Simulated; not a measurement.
A field-response calculation (clamped ions) of a 5-atom cell of PbHfO₃ (Pm-3m) from a materials database with the program, at the level r2SCAN. The geometry is the r2SCAN minimum.

```yaml
crystal:
  lattice:
    - [4.1319948832, 0.0, 0.0]
    - [0.0, 4.1319948832, 0.0]
    - [0.0, 0.0, 4.1319948832]
  atoms:
    - { symbol: Hf, position: [0.5, 0.5, 0.5] }
    - { symbol: Pb, position: [0.0, 0.0, 0.0] }
    - { symbol: O, position: [0.0, 0.5, 0.5] }
    - { symbol: O, position: [0.5, 0.0, 0.5] }
    - { symbol: O, position: [0.5, 0.5, 0.0] }
kpoints:
  mp_grid: { grid: [6, 6, 6] }
hamiltonian:
  xc: r2scan
scf:
  occupations: { method: fixed }
dielectric: {}
```

In the abridged output below, numbers in square brackets stand for lines, or ends of lines, that were taken out.
```
Functional definition: r2SCAN
Crystal: 5 atoms, lattice volume = 70.547 Å³
Basis set: ecut = 500 eV, 1791 PW (Γ)
Bands: 35, of which v1, the nominal top of the filled ones, is band 29 counted from 1 (28 counted from 0)
Symmetry: 48 space group operations
k-points: 40 of 216 (irreducible under 8 space group operations, time reversal used)
SCF 1 converged in 10 iterations: F = -29365.462523 eV  dr2 = 6.98e-12
SCF 1 converged in 4 iterations: F = -29365.418648 eV  dr2 = 3.24e-8
Free energy (F): -29365.462523 eV
Fermi energy:    11.179261 eV
--- Dielectric response (ions clamped): 3 representative field directions + reference, inside a basis on a mesh of 216 k-points ---
  ε∞ (high-frequency dielectric tensor):
[1]
  Born effective charges Z* (e; rows j = field, columns β = displacement):
    site 0:
[2]
    site 1:
[3]
    site 2:
[4]
    site 3:
[5]
    site 4:
[6]
  ε∞ is read to err by 2.1e-2, Z* by 3.3e-2 e
```

Q: Fill in the blanks. They hold the Born charges, ε∞ (with the ionic part, where printed).

A:
```
[1]
        6.010008     0.000000     0.000000
        0.000000     6.010008     0.000000
        0.000000     0.000000     6.010008
[2]
         5.64571    0.00000    0.00000
         0.00000    5.64571    0.00000
         0.00000    0.00000    5.64571
[3]
         3.88761    0.00000    0.00000
         0.00000    3.88761    0.00000
         0.00000    0.00000    3.88761
[4]
        -4.54862    0.00000    0.00000
         0.00000   -2.49235    0.00000
         0.00000    0.00000   -2.49235
[5]
        -2.49235    0.00000    0.00000
         0.00000   -4.54862    0.00000
         0.00000    0.00000   -2.49235
[6]
        -2.49235    0.00000    0.00000
         0.00000   -2.49235    0.00000
         0.00000    0.00000   -4.54862
```

The electronic dielectric tensor ε∞ is 6.01 in all directions. Born charges, averaged over directions: Hf +5.65, Pb +3.89, O -3.18 e.

Command: `dft run input.yaml --threads 4 --pin off --max-ram 6451MiB --backend cpu --events-out ev --progress --plain --runs-dir out`.

Q: It ran on 4 threads of Arm Neoverse V1 (shared host). About how long did it take, and how much host memory at the peak?

A: About 41 s, with a peak of 1.1 GiB.

No spin polarisation and no zero-point or thermal motion.
